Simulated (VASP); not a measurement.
The system is Sb2Ru.

```
Sb Ru
1.0
     5.95645    0.00000    0.00000
     0.00000    6.66059    0.00000
     0.00000    0.00000    3.17606
Sb Ru
4 2
Direct
  0.18244 0.35705 0.00000
  0.81756 0.64295 0.00000
  0.68244 0.14295 0.50000
  0.31756 0.85705 0.50000
  0.00000 0.00000 0.00000
  0.50000 0.50000 0.50000
```

Base run:

```yaml
Program: VASP 6.6.1
Functional: r2SCAN
Potentials_or_basis: VASP PAW PBE potentials, release 64 (Sb, Ru_pv)
Cutoff: 520 eV
k_mesh: 6 × 6 × 12
Occupations: methfessel-paxton, width 0.1 eV
Spin: no spin polarisation
```

Its results: pressure 3.1 GPa; largest force 0.131 eV/Å.

The run is repeated on the same cell with these changes: functional from r2SCAN to LDA; potentials or basis from VASP PAW PBE potentials, release 64 (Sb, Ru_pv) to VASP PAW LDA potentials, release 64 (Sb, Ru_pv). What comes out?

Pressure -2.3 GPa; largest force 0.059 eV/Å.

Caveats: the PAW data sets were made with another functional, which shifts forces and pressure a little (some runs).

Wall time of the runs with 6 atoms in the input: LDA band structure, 1.9 min; r2SCAN band structure, 6.4 min. They ran on 4 MPI ranks of Intel Xeon 6975P-C (Granite Rapids). Launch command: `mpirun -np 4 vasp_std > vasp.out`. Each time covers all that its run computed. The hosts were shared, so the times are rough.
